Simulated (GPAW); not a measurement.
# CdSe (Cadmoselite) (P6_3mc) in GPAW: a series of runs

One crystal, CdSe (Cadmoselite), is run at these levels: TPSS+D4, PBE; tasks: relaxation of cell and atoms, single point.

Program: GPAW 26.7.0. These are calculated values, not measurements. Logs are shortened: lines on timing, memory, paths and dates and some standing lists are left out, and cuts for length are marked. The log counts tension as positive stress, the text compression.

**What was measured.**

A printed reference work, data compilation reports, for a bulk crystal of CdSe at 2 K: band gap 1.841 eV.

The runs below are set against these values where they give the same quantity.

### Step 1. The structure

Symmetry: P6_3mc, No. 186, hexagonal system. Conventional cell: a = 4.300 Å, b = 4.300 Å, c = 7.020 Å, α = 90.00°, β = 90.00°, γ = 120.00°. Cd (site symmetry 3m) is surrounded by 4 Se at 2.61 to 2.70 Å. Se (site symmetry 3m) has 4 Cd at 2.61 to 2.70 Å as nearest neighbours.

### Step 2. Relaxation of cell and atoms, TPSS+D4

Contents of run.py:

```python
from ase.calculators.mixing import SumCalculator
from ase.filters import FrechetCellFilter
from ase.io import read, write
from ase.optimize import FIRE
from dftd4.ase import DFTD4
from gpaw import GPAW, PW

atoms = read('CdSe.cif')

calc = GPAW(mode=PW(600),
            xc='MGGA_X_TPSS+MGGA_C_TPSS',
            kpts={'size': (5, 5, 3), 'gamma': True},
            occupations={'name': 'fermi-dirac', 'width': 0.05},
            nbands=31,
            convergence={'density': 1e-05, 'energy': 1e-05},
            eigensolver='davidson',
            maxiter=150,
            txt='gpaw.txt')
atoms.calc = SumCalculator([calc, DFTD4(method='tpss')])
opt = FIRE(FrechetCellFilter(atoms), trajectory='relax.traj', logfile='-')
done = opt.run(fmax=0.02, steps=40)
calc.write('gs.gpw')
write('result.traj', atoms)
print('Converged:', done)
print('Cell:', atoms.cell.cellpar().round(4))
print('Volume:', round(atoms.get_volume(), 4))
print(atoms.get_scaled_positions().round(5))
```

Contents of CdSe.cif:

```cif
data_CdSe
_cell_length_a 4.30000000
_cell_length_b 4.30000000
_cell_length_c 7.02000000
_cell_angle_alpha 90.00000000
_cell_angle_beta 90.00000000
_cell_angle_gamma 120.00000000
_space_group_name_H-M_alt 'P6_3mc'
_space_group_name_Hall 'P 6c -2c'
_space_group_IT_number 186
loop_
_space_group_symop_operation_xyz
'x,y,z'
'x-y,x,z+1/2'
'-y,x-y,z'
'-x,-y,z+1/2'
'-x+y,-x,z'
'y,-x+y,z+1/2'
'y,x,z+1/2'
'x,x-y,z'
'x-y,-y,z+1/2'
'-y,-x,z'
'-x,-x+y,z+1/2'
'-x+y,y,z'
loop_
_atom_site_label
_atom_site_type_symbol
_atom_site_symmetry_multiplicity
_atom_site_Wyckoff_symbol
_atom_site_fract_x
_atom_site_fract_y
_atom_site_fract_z
_atom_site_occupancy
Cd1 Cd 2 b 0.6666666667 0.3333333333 0.5000000000 1
Se1 Se 2 b 0.6666666667 0.3333333333 0.8850000000 1
```

Potentials or basis: GPAW PAW data sets (gpaw-data 1.2.1), pw.

Command:

```console
> OMP_NUM_THREADS=1 python run.py
```

gpaw.txt:

```text
__  _  _
 | _ |_)|_||  |
 |__||  | ||/\| - 26.7.0

Input parameters:
  mode=PW(ecut=600.0),
  convergence={'density': 1e-05, 'energy': 1e-05},
  eigensolver=Davidson(niter=2),
  kpts=MonkhorstPack(size=(5, 5, 3), gamma=True),
  maxiter=150,
  nbands=31,
  occupations=Occupations(name='fermi-dirac', width=0.05),
  xc=XC(name='MGGA_X_TPSS+MGGA_C_TPSS')

Diagonalizing LCAO Hamiltonian
Converting LCAO to pw mode

            Se

        Se  Cd

        Cd

Atoms  # Å, Bohr magnetons
|   | symbol |        x |        y |        z |    initial magnetic moments |
|---|--------|----------|----------|----------|-----------------------------|
| 0 |     Cd | 2.150000 | 1.241303 | 3.510000 | ( 0.0000,  0.0000,  0.0000) |
| 1 |     Cd | 0.000000 | 2.482606 | 0.000000 | ( 0.0000,  0.0000,  0.0000) |
| 2 |     Se | 2.150000 | 1.241303 | 6.212700 | ( 0.0000,  0.0000,  0.0000) |
| 3 |     Se | 0.000000 | 2.482606 | 2.702700 | ( 0.0000,  0.0000,  0.0000) |

Unit cell  # Å
| periodic |         x |        y |        z |  lengths |     angles |
|----------|-----------|----------|----------|----------|------------|
|      yes |  4.300000 | 0.000000 | 0.000000 | 4.300000 |  90.000000 |
|      yes | -2.150000 | 3.723909 | 0.000000 | 4.300000 |  90.000000 |
|      yes |  0.000000 | 0.000000 | 7.020000 | 7.020000 | 120.000000 |

Number of symmetries: 6
Symmetry operations  # r_c * U_cc + t_c -> r_c
|   | kind |            matrix            |
|---|------|------------------------------|
| 0 |  σ   |  1, 1, 0,  0,-1, 0,  0, 0, 1 |
| 1 |  E   |  1, 0, 0,  0, 1, 0,  0, 0, 1 |
| 2 |  C3  |  0, 1, 0, -1,-1, 0,  0, 0, 1 |
| 3 |  σ   |  0,-1, 0, -1, 0, 0,  0, 0, 1 |
| 4 |  σ   | -1, 0, 0,  1, 1, 0,  0, 0, 1 |
| 5 |  C3  | -1,-1, 0,  1, 0, 0,  0, 0, 1 |

BZ-sampling:
  Number of BZ points: 75
  Number of IBZ points: 12
[... 119 lines left out ...]
xc functional:
  name: MGGA_X_TPSS+MGGA_C_TPSS with 2 nearest neighbor stencil

convergence criteria:
- Maximum integral of absolute [dens]ity change: 1e-05 electrons / valence electron
- Maximum [total energy] change in last 3 cyles: 1e-05 eV / valence electron
- Maximum integral of absolute [eigenst]ate change: 4e-08 eV^2 / valence electron
maximum number of iterations: 150

SCF iterations
|iter     | |      energy | eigst |  dens |
|---------|-|-------------|-------|-------|
|iter:   1| |  101.462649 | +1.46 |       |
|iter:   2| |  -38.701204 | +0.77 | -0.75 |
|iter:   3| |  -39.307567 | -0.92 | -1.13 |
|iter:   4| |  -38.665275 | -2.01 | -1.14 |
|iter:   5| |  -38.429074 | -1.87 | -1.33 |
|iter:   6| |  -38.568211 | -1.96 | -1.54 |
|iter:   7| |  -38.555621 | -3.52 | -1.60 |
|iter:   8| |  -38.470450 | -2.81 | -1.66 |
|iter:   9| |  -38.461252 | -3.65 | -1.92 |
|iter:  10| |  -38.459370 | -4.89 | -2.01 |
|iter:  11| |  -38.455671 | -4.77 | -2.06 |
|iter:  12| |  -38.448570 | -3.64 | -2.18 |
|iter:  13| |  -38.449014 | -4.55 | -2.63 |
|iter:  14| |  -38.449131 | -5.57 | -3.32 |
|iter:  15| |  -38.449170c| -5.78 | -3.70 |
|iter:  16| |  -38.449172c| -7.17 | -4.39 |
|iter:  17| |  -38.449173c| -7.14 | -4.73 |
|iter:  18| |  -38.449173c| -8.63c| -5.30c|

Converged in 18 steps
Energy contributions relative to reference atoms: (reference = -436553.300934)
[... 40 lines left out ...]
Gap: 0.904 eV
Transition (v -> c):
  (s=0, k=0, n=17, [0.00, 0.00, 0.00]) -> (s=0, k=0, n=18, [0.00, 0.00, 0.00])
No difference between direct/indirect transitions

Stress tensor  # eV/Ang^3
|         x |         y |         z |
|-----------|-----------|-----------|
| -0.019519 |  0.000000 |  0.000000 |
|  0.000000 | -0.019519 | -0.000000 |
|  0.000000 | -0.000000 | -0.005731 |

Forces  # eV/Ang
|       x |        y |        z |
|---------|----------|----------|
| 0.00000 | -0.00000 |  0.26962 |  # Cd   0
| 0.00000 |  0.00000 |  0.26956 |  # Cd   1
| 0.00000 | -0.00000 | -0.26969 |  # Se   2
| 0.00000 | -0.00000 | -0.26960 |  # Se   3

Interpolating wave functions to new cell

            Se

        Se  Cd

        Cd

Atoms  # Å, Bohr magnetons
|   | symbol |        x |        y |        z |    initial magnetic moments |
|---|--------|----------|----------|----------|-----------------------------|
| 0 |     Cd | 2.150311 | 1.241483 | 3.509881 | ( 0.0000,  0.0000,  0.0000) |
| 1 |     Cd | 0.000000 | 2.482965 | 0.002725 | ( 0.0000,  0.0000,  0.0000) |
| 2 |     Se | 2.150311 | 1.241483 | 6.204939 | ( 0.0000,  0.0000,  0.0000) |
| 3 |     Se | 0.000000 | 2.482965 | 2.697784 | ( 0.0000,  0.0000,  0.0000) |

Unit cell  # Å
| periodic |         x |         y |         z |  lengths |     angles |
|----------|-----------|-----------|-----------|----------|------------|
|      yes |  4.300622 | -0.000000 | -0.000000 | 4.300622 |  90.000000 |
|      yes | -2.150311 |  3.724448 |  0.000000 | 4.300622 |  90.000000 |
|      yes | -0.000000 |  0.000000 |  7.014311 | 7.014311 | 120.000000 |

Number of symmetries: 6
Symmetry operations  # r_c * U_cc + t_c -> r_c
|   | kind |            matrix            |
|---|------|------------------------------|
| 0 |  σ   |  1, 1, 0,  0,-1, 0,  0, 0, 1 |
| 1 |  E   |  1, 0, 0,  0, 1, 0,  0, 0, 1 |
| 2 |  C3  |  0, 1, 0, -1,-1, 0,  0, 0, 1 |
| 3 |  σ   |  0,-1, 0, -1, 0, 0,  0, 0, 1 |
| 4 |  σ   | -1, 0, 0,  1, 1, 0,  0, 0, 1 |
| 5 |  C3  | -1,-1, 0,  1, 0, 0,  0, 0, 1 |
[... 206 lines left out ...]
Forces  # eV/Ang
|        x |        y |        z |
|----------|----------|----------|
|  0.00000 |  0.00000 |  0.24447 |  # Cd   0
| -0.00000 | -0.00000 |  0.24445 |  # Cd   1
|  0.00000 |  0.00000 | -0.24452 |  # Se   2
| -0.00000 | -0.00000 | -0.24449 |  # Se   3

Interpolating wave functions to new cell

            Se

        Se  Cd

        Cd

Atoms  # Å, Bohr magnetons
|   | symbol |        x |        y |        z |    initial magnetic moments |
|---|--------|----------|----------|----------|-----------------------------|
| 0 |     Cd | 2.150862 | 1.241801 | 3.509632 | ( 0.0000,  0.0000,  0.0000) |
| 1 |     Cd | 0.000000 | 2.483601 | 0.007911 | ( 0.0000,  0.0000,  0.0000) |
| 2 |     Se | 2.150862 | 1.241801 | 6.190129 | ( 0.0000,  0.0000,  0.0000) |
| 3 |     Se | 0.000000 | 2.483601 | 2.688412 | ( 0.0000,  0.0000,  0.0000) |

Unit cell  # Å
| periodic |         x |         y |         z |  lengths |     angles |
|----------|-----------|-----------|-----------|----------|------------|
|      yes |  4.301724 | -0.000000 | -0.000000 | 4.301724 |  90.000000 |
|      yes | -2.150862 |  3.725402 |  0.000000 | 4.301724 |  90.000000 |
|      yes | -0.000000 |  0.000000 |  7.003438 | 7.003438 | 120.000000 |

Number of symmetries: 6
Symmetry operations  # r_c * U_cc + t_c -> r_c
|   | kind |            matrix            |
|---|------|------------------------------|
| 0 |  σ   |  1, 1, 0,  0,-1, 0,  0, 0, 1 |
| 1 |  E   |  1, 0, 0,  0, 1, 0,  0, 0, 1 |
| 2 |  C3  |  0, 1, 0, -1,-1, 0,  0, 0, 1 |
| 3 |  σ   |  0,-1, 0, -1, 0, 0,  0, 0, 1 |
| 4 |  σ   | -1, 0, 0,  1, 1, 0,  0, 0, 1 |
| 5 |  C3  | -1,-1, 0,  1, 0, 0,  0, 0, 1 |
[... 442 lines left out ...]
Gap: 0.900 eV
Transition (v -> c):
  (s=0, k=0, n=17, [0.00, 0.00, 0.00]) -> (s=0, k=0, n=18, [0.00, 0.00, 0.00])
No difference between direct/indirect transitions

Stress tensor  # eV/Ang^3
|         x |         y |         z |
|-----------|-----------|-----------|
| -0.017333 | -0.000000 | -0.000000 |
| -0.000000 | -0.017333 | -0.000000 |
| -0.000000 | -0.000000 | -0.011824 |

Forces  # eV/Ang
|        x |       y |        z |
|----------|---------|----------|
|  0.00000 | 0.00000 |  0.11976 |  # Cd   0
| -0.00000 | 0.00000 |  0.11984 |  # Cd   1
|  0.00000 | 0.00000 | -0.11975 |  # Se   2
| -0.00000 | 0.00000 | -0.11987 |  # Se   3

Interpolating wave functions to new cell

            Se

            Cd
        Se

        Cd

Atoms  # Å, Bohr magnetons
|   | symbol |        x |        y |        z |    initial magnetic moments |
|---|--------|----------|----------|----------|-----------------------------|
| 0 |     Cd | 2.152035 | 1.242478 | 3.508646 | ( 0.0000,  0.0000,  0.0000) |
| 1 |     Cd | 0.000000 | 2.484956 | 0.023335 | ( 0.0000,  0.0000,  0.0000) |
| 2 |     Se | 2.152035 | 1.242478 | 6.145656 | ( 0.0000,  0.0000,  0.0000) |
| 3 |     Se | 0.000000 | 2.484956 | 2.660349 | ( 0.0000,  0.0000,  0.0000) |
[... 2202 lines left out ...]
Gap: 0.903 eV
Transition (v -> c):
  (s=0, k=0, n=17, [0.00, 0.00, 0.00]) -> (s=0, k=0, n=18, [0.00, 0.00, 0.00])
No difference between direct/indirect transitions

Stress tensor  # eV/Ang^3
|         x |         y |         z |
|-----------|-----------|-----------|
| -0.016913 | -0.000000 |  0.000000 |
| -0.000000 | -0.016913 |  0.000000 |
|  0.000000 |  0.000000 | -0.018375 |

Forces  # eV/Ang
|        x |       y |        z |
|----------|---------|----------|
| -0.00000 | 0.00000 | -0.01597 |  # Cd   0
| -0.00000 | 0.00000 | -0.01596 |  # Cd   1
|  0.00000 | 0.00000 |  0.01614 |  # Se   2
| -0.00000 | 0.00000 |  0.01614 |  # Se   3

Interpolating wave functions to new cell

            Se

            Cd
        Se

        Cd

Atoms  # Å, Bohr magnetons
|   | symbol |        x |        y |        z |    initial magnetic moments |
|---|--------|----------|----------|----------|-----------------------------|
| 0 |     Cd | 2.149122 | 1.240796 | 3.508175 | ( 0.0000,  0.0000,  0.0000) |
| 1 |     Cd | 0.000000 | 2.481592 | 0.026272 | ( 0.0000,  0.0000,  0.0000) |
| 2 |     Se | 2.149122 | 1.240796 | 6.136712 | ( 0.0000,  0.0000,  0.0000) |
| 3 |     Se | 0.000000 | 2.481592 | 2.654809 | ( 0.0000,  0.0000,  0.0000) |
[... 218 lines left out ...]
Stress tensor  # eV/Ang^3
|         x |         y |         z |
|-----------|-----------|-----------|
| -0.017275 | -0.000000 |  0.000000 |
| -0.000000 | -0.017275 |  0.000000 |
|  0.000000 |  0.000000 | -0.017881 |

Forces  # eV/Ang
|        x |        y |        z |
|----------|----------|----------|
|  0.00000 |  0.00000 | -0.00055 |  # Cd   0
| -0.00000 |  0.00000 | -0.00055 |  # Cd   1
|  0.00000 |  0.00000 |  0.00071 |  # Se   2
| -0.00000 | -0.00000 |  0.00072 |  # Se   3

# Writing to gs.gpw (mode='')
```

Run time: 13 min. Hardware: 1 thread of Intel Xeon Platinum 8488C (Sapphire Rapids), shared host; peak memory 2 GiB.

Results:

| Property | Result |
| --- | --- |
| Free energy | -40.2146 eV |
| Relaxed volume | 27.85 Å³/atom |
| Relaxed cell | a = 4.298 Å, b = 4.298 Å, c = 6.964 Å, α = 90.00°, β = 90.00°, γ = 120.00° |
| Space group after relaxing (to 0.05 Å) | P6_3mc (No. 186) |
| Energy gained by relaxing | 5.1 meV/atom |
| Ionic steps | 14 |
| Pressure after relaxing | 0.0 GPa |
| Largest force after relaxing | 0.003 eV/Å |
| Band gap on the k mesh | 0.90 eV, direct |
| Dispersion energy per atom | -0.441 eV |

Forces on the atoms (eV/Å):
```
Cd   0.000  0.000  0.003
Cd   0.000  0.000  0.003
Se   0.000  0.000 -0.003
Se   0.000  0.000 -0.003
```

Step by step:
```tsv
step	energy change (eV)	largest force (eV/Å)	pressure (GPa)	volume (Å³)
1	0.0000	0.2729	-0.40	112.41
2	-0.0039	0.2478	-0.39	112.35
3	-0.0103	0.1976	-0.37	112.23
4	-0.0166	0.1234	-0.32	112.06
5	-0.0201	0.0283	-0.23	111.83
6	-0.0191	0.0761	-0.07	111.52
7	-0.0192	0.0734	-0.07	111.51
8	-0.0194	0.0681	-0.07	111.51
9	-0.0196	0.0603	-0.07	111.50
10	-0.0199	0.0505	-0.06	111.49
11	-0.0201	0.0388	-0.06	111.48
12	-0.0204	0.0259	-0.05	111.46
13	-0.0205	0.0121	-0.05	111.44
14	-0.0206	0.0035	-0.03	111.42
```

Final structure:
```xyz
4
Lattice="4.2982 0.0000 0.0000 -2.1491 3.7224 0.0000 0.0000 0.0000 6.9638" Properties=species:S:1:pos:R:3 pbc="T T T"
Cd    2.1491    1.2408    3.5082
Cd    0.0000    2.4816    0.0263
Se    2.1491    1.2408    6.1367
Se    0.0000    2.4816    2.6548
```

Caveat: the real-space grid changes only in steps as the cell moves; the PAW data sets were made with another functional, which shifts forces and pressure a little. TPSS opens gaps a little over a GGA but as a rule still falls short of measured ones.

### Step 3. Single point, PBE

Contents of run.py:

```python
from ase import Atoms
from ase.dft.bandgap import bandgap
from ase.io import write
from ase.units import GPa
from gpaw import GPAW, PW

atoms = Atoms(['Cd', 'Cd', 'Se', 'Se'],
              cell=[[4.3, 0.0, 0.0],
                    [-2.15, 3.7239092363, 0.0],
                    [0.0, 0.0, 7.02]],
              scaled_positions=[[0.6666666667, 0.3333333333, 0.5],
                                [0.3333333333, 0.6666666667, 0.0],
                                [0.6666666667, 0.3333333333, 0.885],
                                [0.3333333333, 0.6666666667, 0.385]],
              pbc=True)

calc = GPAW(mode=PW(450),
            xc='PBE',
            kpts={'size': (6, 6, 3), 'gamma': True},
            occupations={'name': 'fermi-dirac', 'width': 0.05},
            nbands=31,
            maxiter=120,
            txt='gpaw.txt')
atoms.calc = calc
energy = atoms.get_potential_energy()
forces = atoms.get_forces()
stress = atoms.get_stress()
calc.write('gs.gpw')
write('result.traj', atoms)
print(f'Energy: {energy:.6f} eV')
print('Forces (eV/A):')
print(forces.round(4))
print('Stress (GPa):', (stress / GPa).round(3))
print('Fermi level:', round(calc.get_fermi_level(), 4), 'eV')
print(f'Gap: {bandgap(calc)[0]:.4f} eV, direct: {bandgap(calc, direct=True)[0]:.4f} eV')
```

Potentials or basis: GPAW PAW data sets (gpaw-data 1.2.1), pw.

Command:

```console
> OMP_NUM_THREADS=1 python run.py
```

Wall time 26 s (1 thread of Arm Neoverse V1, shared host); peak memory 0.18 GiB.

Results (log left out):

```
Free energy            : -11.2341 eV
Pressure               : 2.0 GPa
Largest force          : 0.284 eV/Å
Band gap on the k mesh : 0.70 eV, direct
```

Forces on the atoms (eV/Å):
```
Cd   0.000  0.000  0.279
Cd   0.000  0.000  0.284
Se   0.000  0.000 -0.279
Se   0.000  0.000 -0.284
```

Stress tensor (GPa, compression positive):
```
2.70 0.00 0.00
0.00 2.70 0.00
0.00 0.00 0.71
```

Levels at points of the mesh, in eV from the valence-band top:
| k point | band 16 | band 17 | band 18 | band 19 | band 20 | band 21 |
| --- | --- | --- | --- | --- | --- | --- |
| (0.00, 0.00, 0.00) | -0.01 | 0.00 | 0.00 | 0.70 | 2.11 | 5.86 |
| (0.50, 0.50, 0.00) | -1.87 | -1.24 | -0.84 | 3.22 | 3.31 | 4.80 |

Caveat: the cutoff is short for stress and forces, so pressures can be off by a GPa or more.

### Step 4. Comparison with measurements

Step 3. Measured gap of CdSe: 1.841 eV (2 K; a printed reference work, data compilation). This calculation gives 0.70 eV (-1.15 eV). So large a miss can be the level of theory's own, or it may mean another phase, state or a wrong row. Spin-orbit coupling on Cd, Se is left out. The value is that of PBE, without temperature or zero-point motion. Semilocal functionals fall short of measured gaps as a rule.
